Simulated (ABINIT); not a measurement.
Runs of ABINIT 10.8.3 (patched build) on NbC (Niobocarbide). It takes space group Fm-3m (No. 225, cubic). Conventional cell: a = 4.469 Å, b = 4.469 Å, c = 4.469 Å, α = 90.00°, β = 90.00°, γ = 90.00°. Around Nb (site symmetry m-3m) lie 6 C at 2.23 Å. C (site symmetry m-3m) is surrounded by 6 Nb at 2.23 Å. 

```csv
task,level,potentials or basis,spin,k mesh,cutoff (eV),fine-grid cutoff,dispersion computed by,mesh quality,gap on the mesh (eV),pressure (GPa),V0 of scaled cells (Å³/atom),B0 (GPa)
single point,r2SCAN,JTH PAW PBE v2.0,off,4 × 4 × 4,653,1251.72 eV,-,coarse,none,5.2,-,-
single point,r2SCAN,JTH PAW PBE v2.0,off,8 × 8 × 8,653,1251.72 eV,-,not flagged,none,3.9,-,-
band structure,BLYP,JTH PAW PBE v2.0,"SOC, no magnetisation",10 × 10 × 10,544,1088.46 eV,-,not flagged,none,(d),-,-
equation of state,PW91,JTH PAW PBE v2.0,off,10 × 10 × 10,544,1088.46 eV,-,not flagged,-,-,11.28,(a)
band structure,LDA,PseudoDojo NC SR LDA v0.4 stringent,off,10 × 10 × 10,1116,-,-,not flagged,none,-8.7,-,-
equation of state,HCTH407,JTH PAW PBE v2.0,off,10 × 10 × 10,544,1088.46 eV,-,not flagged,-,-,10.97,(b)
equation of state,RPBE+D4,JTH PAW PBE v2.0,off,10 × 10 × 10,544,1088.46 eV,dftd4 4.3.1,not flagged,-,-,11.00,308
equation of state,SOGGA,JTH PAW PBE v2.0,off,10 × 10 × 10,544,1088.46 eV,-,not flagged,-,-,(c),327
```

Alike in all rows: cell as given; smearing fermi-dirac 0.05 eV.

Q: Estimate the missing entries.

A: (a) 299; (b) 300; (c) 10.93; (d) 13.4.

Caveats: some runs use coarse meshes; the PAW data sets were made with another functional, which shifts forces and pressure a little (some runs); pressures at fixed basis lie under the slope of the energies (some runs).

A k mesh can miss the band edges, and rows without SOC leave out spin-orbit coupling on Nb.

A gap of «none» marks a metal or a gap under the smearing width.

Runs at the PBE level aren't shown here.

Wall times with 2 atoms in the input: r2SCAN single point (2 runs), 23 to 51 s each; LDA band structure, 1.7 min; PW91 equation of state, 1.9 min; RPBE+D4 equation of state, 2.1 min; HCTH407 equation of state, 2.1 min; SOGGA equation of state, 2.2 min; BLYP band structure with spin-orbit coupling, 3 min. They ran on one thread of Arm Neoverse V1. Launch command of the longest: `abinit run.abi > log 2>&1`. This isn't a like-for-like benchmark. The hosts were shared with other jobs.
